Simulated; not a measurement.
Runs of the program on LaBi. The structure is cubic, space group Fm-3m (No. 225). Conventional cell: a = 6.565 Å, b = 6.565 Å, c = 6.565 Å, α = 90.00°, β = 90.00°, γ = 90.00°. Bi (site symmetry m-3m) is surrounded by 6 La at 3.28 Å. La (site symmetry m-3m) has 6 Bi at 3.28 Å as nearest neighbours.

```tsv
task	level	cell	k mesh	cutoff (eV)	smearing	basis error allowed	mesh quality	gap on the mesh (eV)	pressure (GPa)	relaxed volume (Å³/atom)
single point	PBE	as given	7 × 7 × 7	164	gaussian 0.015 eV	0.001 eV/atom	not flagged	none	2.3	-
relaxation of cell and atoms	revPBE	relaxed	7 × 7 × 7	-	fermi-dirac 0.05 eV	0.001 eV/atom	not flagged	-	0.0	(b)
single point	PBE	as given	3 × 3 × 3	144	fermi-dirac 0.04 eV	0.003 eV/atom	coarse	none	2.5	-
single point	PBE	as given	7 × 7 × 7	164	gaussian 0.014 eV	0.001 eV/atom	not flagged	none	2.3	-
single point	RPBE	as given	7 × 7 × 7	164	gaussian 0.02 eV	0.001 eV/atom	not flagged	none	3.7	-
relaxation of cell and atoms	BLYP	relaxed	7 × 7 × 7	-	fermi-dirac 0.05 eV	0.001 eV/atom	not flagged	-	0.0	39.17
single point	PBE	as given	7 × 7 × 7	164	gaussian 0.02 eV	0.001 eV/atom	not flagged	none	2.3	-
relaxation of cell and atoms	RPBE+D3(BJ)	relaxed	7 × 7 × 7	-	fermi-dirac 0.05 eV	0.001 eV/atom	not flagged	-	0.0	(a)
```

Alike in all rows: potentials or basis all-electron LAPW, scalar-relativistic; no spin polarisation.

**Question.** Fill in the values left out.

**Answer.** (a) 27.37; (b) 37.76.

Caveats: some runs use coarse meshes; spin-orbit coupling is left out, which moves the levels of the heavy elements; the k mesh is thin for a metal, which can move the energy by tens of meV per atom (some runs); the volume moved by +11 % from the deposited cell, more than functionals usually miss (some runs); the volume moved by over 15 % (some runs); the volume moved by -23 % from the deposited cell, more than functionals usually miss (some runs).

A k mesh can miss the band edges, and the runs leave out spin-orbit coupling on Bi, La.

A gap of «none» marks a metal or a gap under the smearing width.

Wall-clock times with 2 atoms in the input: RPBE single point, 4.6 s; PBE single point (4 runs), 1.8 to 5 s each; revPBE cell relaxation, 18 s; BLYP cell relaxation, 19 s; RPBE+D3(BJ) cell relaxation, 24 s. They ran on 2 threads of Arm Neoverse V1. Launch command: `dft run input.yaml --threads 2 --pin off --max-ram 6144MiB --backend cpu --events-out ev --progress --plain --runs-dir out`. This isn't a like-for-like benchmark. The hosts were shared, and the program was a development build.
